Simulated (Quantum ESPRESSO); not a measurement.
# CuPd (Cmmm) in Quantum ESPRESSO: notebook

The runs below take CuPd through single point, equation of state, with LDA.

All numbers are computed with Quantum ESPRESSO 7.5; they aren't measurements. Logs are shortened: lines on timing, memory, paths and dates and some standing lists are left out, and cuts for length are marked.

## Step 1: The structure

It takes space group Cmmm (No. 65, orthorhombic). Conventional cell: a = 3.035 Å, b = 4.394 Å, c = 4.188 Å, α = 90.00°, β = 90.00°, γ = 90.00°. Around Pd (site symmetry mmm) lie 4 Cu at 2.59 Å and 4 Pd at 2.67 Å. Cu (site symmetry mmm) has 4 Pd at 2.59 Å and 4 Cu at 2.67 Å as nearest neighbours.

The cell comes from a database or a generator and needn't be the stable form of this composition.

## Step 2: Single point, LDA, 13.12 Å³/atom

Contents of pw.in:

```
&CONTROL
  calculation = 'scf'
  prefix = 'pwscf'
  outdir = './tmp'
  pseudo_dir = './pseudo'
  tprnfor = .true.
  tstress = .true.
  disk_io = 'nowf'
/
&SYSTEM
  ibrav = 0
  nat = 2
  ntyp = 2
  ecutwfc = 56
  ecutrho = 448
  nbnd = 25
  occupations = 'smearing'
  smearing = 'fd'
  degauss = 0.00367493
/
&ELECTRONS
  conv_thr = 4d-10
  electron_maxstep = 120
  mixing_beta = 0.5
/
ATOMIC_SPECIES
Pd   106.4200 pd_lda_v1.4.uspp.F.UPF
Cu    63.5460 cu_lda_v1.2.uspp.F.UPF
CELL_PARAMETERS angstrom
   1.4863524516   -2.1521212933    0.0000000000
   1.4863524516    2.1521212933    0.0000000000
   0.0000000000    0.0000000000    4.1025056437
ATOMIC_POSITIONS crystal
Pd     0.5000000000    0.5000000000    0.5000000000
Cu     0.0000000000    0.0000000000    0.0000000000
K_POINTS automatic
11 11 7 0 0 0
```

Potentials or basis: GBRV 1.5 LDA.

Launch:

```
> OMP_NUM_THREADS=1 mpirun -n 2 pw.x -nk 2 -in pw.in > pw.out
```

pw.out:

```text
This program is part of the open-source Quantum ESPRESSO suite
     for quantum simulation of materials; please cite
[... 13 lines left out ...]
     --------------------
     sticks:   dense  smooth     PW     G-vecs:    dense   smooth      PW
     Sum         813     407    129                28337    10007    1897

     Using Slab Decomposition

     bravais-lattice index     =            0
     lattice parameter (alat)  =       4.9426  a.u.
     unit-cell volume          =     177.1187 (a.u.)^3
     number of atoms/cell      =            2
     number of atomic types    =            2
     number of electrons       =        35.00
     number of Kohn-Sham states=           25
     kinetic-energy cutoff     =      56.0000  Ry
     charge density cutoff     =     448.0000  Ry
     scf convergence threshold =      4.0E-10
     mixing beta               =       0.5000
     number of iterations used =            8  plain     mixing
     Exchange-correlation= SLA  PZ   NOGX NOGC
                           (   1   1   0   0   0   0   0)

     celldm(1)=   4.942589  celldm(2)=   0.000000  celldm(3)=   0.000000
     celldm(4)=   0.000000  celldm(5)=   0.000000  celldm(6)=   0.000000

     crystal axes: (cart. coord. in units of alat)
               a(1) = (   0.568285  -0.822832   0.000000 )
               a(2) = (   0.568285   0.822832   0.000000 )
               a(3) = (   0.000000   0.000000   1.568533 )

     reciprocal axes: (cart. coord. in units 2 pi/alat)
               b(1) = (  0.879840 -0.607658  0.000000 )
               b(2) = (  0.879840  0.607658 -0.000000 )
               b(3) = ( -0.000000  0.000000  0.637539 )

     PseudoPot. # 1 for Pd read from file:
     pd_lda_v1.4.uspp.F.UPF
     Pseudo is Ultrasoft + core correction, Zval = 16.0
     Generated by new atomic code, or converted to UPF format
     Using radial grid of  887 points,  6 beta functions with:
                l(1) =   0
                l(2) =   0
                l(3) =   1
                l(4) =   1
                l(5) =   2
                l(6) =   2
     Q(r) pseudized with  8 coefficients,  rinner =    1.130   1.130   1.130
                                                       1.130   1.130

     PseudoPot. # 2 for Cu read from file:
     cu_lda_v1.2.uspp.F.UPF
     Pseudo is Ultrasoft + core correction, Zval = 19.0
     Generated by new atomic code, or converted to UPF format
     Using radial grid of  867 points,  6 beta functions with:
                l(1) =   0
                l(2) =   0
                l(3) =   1
                l(4) =   1
                l(5) =   2
                l(6) =   2
     Q(r) pseudized with  8 coefficients,  rinner =    1.150   1.150   1.150
                                                       1.150   1.150

     atomic species   valence    mass     pseudopotential
     Pd               16.00   106.42000     Pd( 1.00)
     Cu               19.00    63.54600     Cu( 1.00)

      8 Sym. Ops., with inversion, found

   Cartesian axes

     site n.     atom                  positions (alat units)
         1        Pd     tau(   1) = (   0.5682849   0.0000000   0.7842663  )
         2        Cu     tau(   2) = (   0.0000000   0.0000000   0.0000000  )

     number of k points=   144  Fermi-Dirac smearing, width (Ry)=  0.0037

     Number of k-points >= 100: set verbosity='high' to print them.

     Dense  grid:    28337 G-vectors     FFT dimensions: (  36,  36,  54)

     Smooth grid:    10007 G-vectors     FFT dimensions: (  24,  24,  40)

     Check: negative core charge=   -0.000001

     Initial potential from superposition of free atoms

     starting charge      33.5000, renormalised to      35.0000

     negative rho (up, down):  7.477E-02 0.000E+00
     Starting wfcs are   25 randomized atomic wfcs

     Self-consistent Calculation

     iteration #  1     ecut=    56.00 Ry     beta= 0.50
     Davidson diagonalization with overlap
     ethr =  1.00E-02,  avg # of iterations =  4.5

     negative rho (up, down):  7.347E-02 0.000E+00

     total energy              =    -600.03371855 Ry
     estimated scf accuracy    <       5.29514768 Ry

     iteration #  2     ecut=    56.00 Ry     beta= 0.50
     Davidson diagonalization with overlap
     ethr =  1.00E-02,  avg # of iterations =  2.1

     negative rho (up, down):  7.525E-02 0.000E+00

     total energy              =    -601.38860222 Ry
     estimated scf accuracy    <       5.15614454 Ry

     iteration #  3     ecut=    56.00 Ry     beta= 0.50
     Davidson diagonalization with overlap
     ethr =  1.00E-02,  avg # of iterations =  2.0

     negative rho (up, down):  7.516E-02 0.000E+00

     total energy              =    -602.20748282 Ry
     estimated scf accuracy    <       1.45791976 Ry

     iteration #  4     ecut=    56.00 Ry     beta= 0.50
     Davidson diagonalization with overlap
     ethr =  4.17E-03,  avg # of iterations =  1.8

     negative rho (up, down):  7.520E-02 0.000E+00

     total energy              =    -602.34138072 Ry
     estimated scf accuracy    <       0.06684534 Ry

     iteration #  5     ecut=    56.00 Ry     beta= 0.50
     Davidson diagonalization with overlap
     ethr =  1.91E-04,  avg # of iterations =  2.3

     negative rho (up, down):  7.527E-02 0.000E+00

     total energy              =    -602.34933433 Ry
     estimated scf accuracy    <       0.00622100 Ry
[... 37 lines left out ...]
     iteration # 10     ecut=    56.00 Ry     beta= 0.50
     Davidson diagonalization with overlap
     ethr =  1.10E-08,  avg # of iterations =  1.6

     negative rho (up, down):  7.532E-02 0.000E+00

     total energy              =    -602.35082700 Ry
     estimated scf accuracy    <       0.00000007 Ry

     iteration # 11     ecut=    56.00 Ry     beta= 0.50
     Davidson diagonalization with overlap
     ethr =  1.88E-10,  avg # of iterations =  2.2

     negative rho (up, down):  7.532E-02 0.000E+00

     total energy              =    -602.35082702 Ry
     estimated scf accuracy    <          2.6E-09 Ry

     iteration # 12     ecut=    56.00 Ry     beta= 0.50
     Davidson diagonalization with overlap
     ethr =  7.37E-12,  avg # of iterations =  2.1

     negative rho (up, down):  7.532E-02 0.000E+00

     total energy              =    -602.35082702 Ry
     estimated scf accuracy    <          7.1E-10 Ry

     iteration # 13     ecut=    56.00 Ry     beta= 0.50
     Davidson diagonalization with overlap
     ethr =  2.04E-12,  avg # of iterations =  2.0

     negative rho (up, down):  7.532E-02 0.000E+00

     End of self-consistent calculation

     Number of k-points >= 100: set verbosity='high' to print the bands.

     the Fermi energy is    17.2564 ev

!    total energy              =    -602.35082702 Ry
     estimated scf accuracy    <          3.1E-11 Ry
     smearing contrib. (-TS)   =      -0.00073412 Ry
     internal energy E=F+TS    =    -602.35009291 Ry

     The total energy is F=E-TS. E is the sum of the following terms:
     one-electron contribution =    -320.94055882 Ry
     hartree contribution      =     186.10204327 Ry
     xc contribution           =     -69.43456041 Ry
     ewald contribution        =    -398.07701695 Ry

     convergence has been achieved in  13 iterations

     negative rho (up, down):  7.532E-02 0.000E+00

     Forces acting on atoms (cartesian axes, Ry/au):

     atom    1 type  1   force =     0.00000000    0.00000000    0.00000000
     atom    2 type  2   force =     0.00000000    0.00000000    0.00000000

     Total force =     0.000000     Total SCF correction =     0.000000

     Computing stress (Cartesian axis) and pressure

     negative rho (up, down):  7.532E-02 0.000E+00
          total   stress  (Ry/bohr**3)                   (kbar)     P=      -40.97
  -0.00027162   0.00000000   0.00000000          -39.96        0.00        0.00
  -0.00000000  -0.00028628   0.00000000           -0.00      -42.11        0.00
   0.00000000   0.00000000  -0.00027767            0.00        0.00      -40.85

=------------------------------------------------------------------------------=
   JOB DONE.
=------------------------------------------------------------------------------=
```

Wall time 78 s (2 MPI ranks of AMD EPYC (Zen 3), shared host); peak memory 0.28 GiB.

Results:

```
Free energy            : -8195.4005 eV
Pressure               : -4.1 GPa
Band gap on the k mesh : none (metal or under the smearing width)
```

## Step 3: Single point, LDA, 13.40 Å³/atom

pw.in, as its differences from that of step 2:

```diff
@@ -29,5 +29,5 @@
 CELL_PARAMETERS angstrom
-   1.4863524516   -2.1521212933    0.0000000000
-   1.4863524516    2.1521212933    0.0000000000
-   0.0000000000    0.0000000000    4.1025056437
+   1.4968200672   -2.1672775764    0.0000000000
+   1.4968200672    2.1672775764    0.0000000000
+   0.0000000000    0.0000000000    4.1313974804
 ATOMIC_POSITIONS crystal
```

Potentials or basis: GBRV 1.5 LDA.

Launch:

```
> OMP_NUM_THREADS=1 mpirun -n 2 pw.x -nk 2 -in pw.in > pw.out
```

Run time: 75 s. Hardware: 2 MPI ranks of AMD EPYC (Zen 3), shared host; peak memory 0.28 GiB.

The run converged. Its results:

```yaml
Free_energy: -8195.3808 eV
Pressure: -7.7 GPa
Band_gap_on_the_k_mesh: none (metal or under the smearing width)
```

## Step 4: Single point, LDA, 13.68 Å³/atom

pw.in, as its differences from that of step 3:

```diff
@@ -29,5 +29,5 @@
 CELL_PARAMETERS angstrom
-   1.4968200672   -2.1672775764    0.0000000000
-   1.4968200672    2.1672775764    0.0000000000
-   0.0000000000    0.0000000000    4.1313974804
+   1.5071432905   -2.1822247906    0.0000000000
+   1.5071432905    2.1822247906    0.0000000000
+   0.0000000000    0.0000000000    4.1598907772
 ATOMIC_POSITIONS crystal
```

Launch:

```
> OMP_NUM_THREADS=1 mpirun -n 2 pw.x -nk 2 -in pw.in > pw.out
```

Wall time 81 s (2 MPI ranks of AMD EPYC (Zen 3), shared host); peak memory 0.28 GiB.

It converged, with:

* Free energy: -8195.3494 eV
* Pressure: -10.9 GPa
* Band gap on the k mesh: none (metal or under the smearing width)

## Step 5: Single point, LDA, 13.96 Å³/atom

pw.in, as its differences from that of step 4:

```diff
@@ -29,5 +29,5 @@
 CELL_PARAMETERS angstrom
-   1.5071432905   -2.1822247906    0.0000000000
-   1.5071432905    2.1822247906    0.0000000000
-   0.0000000000    0.0000000000    4.1598907772
+   1.5173270000   -2.1969700000    0.0000000000
+   1.5173270000    2.1969700000    0.0000000000
+   0.0000000000    0.0000000000    4.1879990000
 ATOMIC_POSITIONS crystal
```

Launch:

```
> OMP_NUM_THREADS=1 mpirun -n 2 pw.x -nk 2 -in pw.in > pw.out
```

Run time: 74 s. Hardware: 2 MPI ranks of AMD EPYC (Zen 3), shared host; peak memory 0.28 GiB.

The run converged. Its results:

```
Free energy            : -8195.3078 eV
Pressure               : -13.6 GPa
Band gap on the k mesh : none (metal or under the smearing width)
```

## Step 6: Single point, LDA, 14.24 Å³/atom

pw.in, as its differences from that of step 5:

```diff
@@ -29,5 +29,5 @@
 CELL_PARAMETERS angstrom
-   1.5173270000   -2.1969700000    0.0000000000
-   1.5173270000    2.1969700000    0.0000000000
-   0.0000000000    0.0000000000    4.1879990000
+   1.5273758160   -2.2115198942    0.0000000000
+   1.5273758160    2.2115198942    0.0000000000
+   0.0000000000    0.0000000000    4.2157349010
 ATOMIC_POSITIONS crystal
```

Potentials or basis: GBRV 1.5 LDA.

Launch:

```
> OMP_NUM_THREADS=1 mpirun -n 2 pw.x -nk 2 -in pw.in > pw.out
```

It took 78 s on 2 MPI ranks of AMD EPYC (Zen 3), shared host; peak memory 0.28 GiB.

It converged, with:

* Free energy: -8195.2571 eV
* Pressure: -16.0 GPa
* Band gap on the k mesh: none (metal or under the smearing width)

## Step 7: Single point, LDA, 14.52 Å³/atom

pw.in, as its differences from that of step 6:

```diff
@@ -29,5 +29,5 @@
 CELL_PARAMETERS angstrom
-   1.5273758160   -2.2115198942    0.0000000000
-   1.5273758160    2.2115198942    0.0000000000
-   0.0000000000    0.0000000000    4.2157349010
+   1.5372941187   -2.2258808154    0.0000000000
+   1.5372941187    2.2258808154    0.0000000000
+   0.0000000000    0.0000000000    4.2431105700
 ATOMIC_POSITIONS crystal
```

Launch:

```
> OMP_NUM_THREADS=1 mpirun -n 2 pw.x -nk 2 -in pw.in > pw.out
```

Run time: 74 s. Hardware: 2 MPI ranks of AMD EPYC (Zen 3), shared host; peak memory 0.3 GiB.

Results (log left out):

```yaml
Free_energy: -8195.1987 eV
Pressure: -18.0 GPa
Band_gap_on_the_k_mesh: none (metal or under the smearing width)
```

## Step 8: Single point, LDA, 14.80 Å³/atom

pw.in, as its differences from that of step 7:

```diff
@@ -29,5 +29,5 @@
 CELL_PARAMETERS angstrom
-   1.5372941187   -2.2258808154    0.0000000000
-   1.5372941187    2.2258808154    0.0000000000
-   0.0000000000    0.0000000000    4.2431105700
+   1.5470860650   -2.2400587825    0.0000000000
+   1.5470860650    2.2400587825    0.0000000000
+   0.0000000000    0.0000000000    4.2701374807
 ATOMIC_POSITIONS crystal
```

Launch:

```
> OMP_NUM_THREADS=1 mpirun -n 2 pw.x -nk 2 -in pw.in > pw.out
```

It took 66 s on 2 MPI ranks of AMD EPYC (Zen 3), shared host; peak memory 0.3 GiB.

Results (log left out):

```
Free energy            : -8195.1336 eV
Pressure               : -19.8 GPa
Band gap on the k mesh : none (metal or under the smearing width)
```

## Step 9: Equation of state, LDA

Potentials or basis: GBRV 1.5 LDA.

This step only gathers the single runs of the series.

What came out:

```yaml
Equilibrium_volume: "12.87 Å³/atom (rough: see the caveat)"
Bulk_modulus_at_fixed_shape_and_positions: 202 GPa (rough)
```

Energy against volume, from the lowest point:
```
volume (Å³/atom)  energy (meV/atom)
          13.123               0.00
          13.402               9.83
          13.682              25.53
          13.961              46.37
          14.240              71.70
          14.519             100.89
          14.798             133.46
```

Caveat: the minimum lies near or beyond the end of the volumes run; the cell was scaled at fixed shape and fractional positions, which overstates the stiffness of a crystal with free parameters, most of all of layers and chains.
